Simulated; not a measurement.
Input of a run:

Contents of input.yaml:

```yaml
crystal:
  lattice:
    - [3.20775807, 0.0, 0.0]
    - [0.0, 3.20775807, 0.0]
    - [0.0, 0.0, 3.20775807]
  atoms:
    - { symbol: Au, position: [0.0, 0.0, 0.0] }
    - { symbol: Mn, position: [0.5, 0.5, 0.5], spin: 4.0 }
kpoints:
  mp_grid: { grid: [8, 8, 8] }
  band_path:
    path:
      - [0.0, 0.0, 0.0]
      - [0.0, 0.5, 0.0]
      - [0.5, 0.5, 0.0]
      - [0.0, 0.0, 0.0]
      - [0.5, 0.5, 0.5]
      - [0.0, 0.5, 0.0]
    npoints: 6
scf:
  occupations: { method: fermi_dirac, width: 0.05 }
hamiltonian:
  xc: pbesol
  pseudopotentials:
    kind: all_electron
    lapw: { basis_error: 0.001 }
    relativity: none
magnetization:
  spin_polarized: true
output:
  forces: true
  stress: true
  eigenvalues: true
```

Potentials or basis: all-electron LAPW, non-relativistic.

Launch:

```console
$ dft run input.yaml --threads 2 --pin off --max-ram 6144MiB --backend cpu --events-out ev --progress --plain --runs-dir out
```

(1) Estimate the absolute moment.

(2) Estimate the band gap along the path.

Answers

(1) 4.10 μB per cell.

(2) none (metal or under the smearing width).

Caveat: relativity is left out, which matters for the heavier elements; spin-orbit coupling is left out, which moves the levels of the heavy elements.

Run time: the PBEsol band structure behind this (2 atoms in its input) took 21 s on 2 threads of Arm Neoverse V1, with a peak memory of 0.47 GiB. The host was shared with other jobs. The program was a development build.
